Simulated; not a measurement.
Na$_{3}$N: what changed settings do

All trials start from this input:

```yaml
crystal:
  lattice:
    - [4.745958, 0.0, 0.0]
    - [0.0, 4.745958, 0.0]
    - [0.0, 0.0, 4.745958]
  atoms:
    - { symbol: Na, position: [0.5, 0.0, 0.0] }
    - { symbol: Na, position: [0.0, 0.0, 0.5] }
    - { symbol: Na, position: [0.0, 0.5, 0.0] }
    - { symbol: "N", position: [0.0, 0.0, 0.0] }
basis:
  ecutwfc: 420
kpoints:
  mp_grid: { grid: [4, 4, 4] }
hamiltonian:
  xc: pbe
scf:
  occupations: { method: gaussian, width: 0.1 }
output:
  forces: true
  stress: true
  eigenvalues: true
```

Command:

```bash
dft run input.yaml --threads 1 --pin off --max-ram 1331MiB --backend cpu --events-out ev --progress --plain --runs-dir out
```

The run converges in 7 SCF iterations on 10 irreducible k-points: pressure -0.03 GPa, no gap.

The inputs are trials, many of them unsound on purpose. Their numbers show the effect of the settings and aren't properties of the material. Each trial's input is given as a difference from the reference's; energies are extrapolated to zero smearing where there is one, and pressure is positive in compression.

Problem. Trial 1:

```diff
 basis:
-  ecutwfc: 420
+  ecutwfc: 390
 kpoints:
-  mp_grid: { grid: [4, 4, 4] }
+  mp_grid: { grid: [1, 1, 1] }
 scf:
-  occupations: { method: gaussian, width: 0.1 }
+  occupations: { method: gaussian }
+  n_extra_bands: 8
+  mixing: { preconditioner: none }
+  max_iter: 99
```

What does the program give?

Solution. The run converges in 16 SCF iterations on 1 irreducible k-point: energy 438 meV per atom above the reference, pressure 2.42 GPa, no gap. It warns that the cutoff lies under the recommended one, 420 eV for these potentials.

Problem. Trial 2:

```diff
 hamiltonian:
-  xc: pbe
+  xc: lda
 scf:
+  lower_state_search: standard
+  mixing: { algorithm: anderson, ndim: 1, beta: 0.02, preconditioner: none }
+  initial_density: { chi_scale: 0, normalization: atom }
+  max_iter: 73
```

What does the program give?

Solution. The run converges in 49 SCF iterations on 10 irreducible k-points: pressure -1.85 GPa, no gap.

Problem. Trial 3:

```diff
 basis:
-  ecutwfc: 420
+  ecutwfc: "14 Ha"
+  xc_grid: 1
```

What happens?

Solution. The run converges in 8 SCF iterations on 10 irreducible k-points: energy 4.06 meV per atom above the reference, pressure -0.04 GPa, no gap. It warns that the cutoff lies under the recommended one, 420 eV for these potentials.

Problem. Trial 4:

```diff
 scf:
-  occupations: { method: gaussian, width: 0.1 }
+  occupations: { method: cold, width: "0.1 eV/atom" }
+  eigensolver: { kind: rmm-diis }
+  max_iter: 100
```

What happens?

Solution. The program refuses the input:

```text
Error: YAML parse error: error: line 18 column 39: unknown unit factor `eV/atom`
```

Next try, with these keys changed back:

```diff
 scf:
-  occupations: { method: cold, width: "0.1 eV/atom" }
+  occupations: { method: gaussian, width: 0.1 }
```

The program refuses the input:

```text
Error: YAML parse error: error: line 19 column 24: unknown variant `rmm-diis`, expected one of auto, dense, davidson, support_functions
```

Problem. Trial 5 (volume scaled):

```diff
 crystal:
   lattice:
-    - [4.745958, 0.0, 0.0]
-    - [0.0, 4.745958, 0.0]
-    - [0.0, 0.0, 4.745958]
+    - [4.7044646498, 0.0, 0.0]
+    - [0.0, 4.7044646498, 0.0]
+    - [0.0, 0.0, 4.7044646498]
 basis:
-  ecutwfc: 420
+  ecutwfc: "12 Ha"
 scf:
-  occupations: { method: gaussian, width: 0.1 }
+  occupations: { method: cold, width: 0.013 }
 output:
+  optics: { e_range: [0, 10], sigma: 0.2 }
+  populations: true
```

What happens?

Solution. The run converges in 10 SCF iterations on 10 irreducible k-points: energy 39.9 meV per atom above the reference, pressure 0.56 GPa, no gap. It warns that the cutoff lies under the recommended one, 420 eV for these potentials; that optics were asked on partly filled bands.

Problem. Trial 6:

```diff
 crystal:
   atoms:
-    - { symbol: Na, position: [0.0, 0.0, 0.5] }
+    - { symbol: Na, position: [0.0, 0.0, 0.5], spin: -0.5 }
 kpoints:
-  mp_grid: { grid: [4, 4, 4] }
+  mp_grid: { kspacing: 1.2 }
 hamiltonian:
-  xc: pbe
+  xc: rpbe
 scf:
+  lower_state_search: "off"
+  convergence: { dr2_threshold: 0 }
+  max_iter: 88
 output:
+  populations: true
+magnetization:
+  spin_polarized: true
```

How does this run end?

Solution. The program refuses the input:

```text
Error: invalid value for `scf.convergence.dr2_threshold`: must be finite and > 0; got 0 eV
```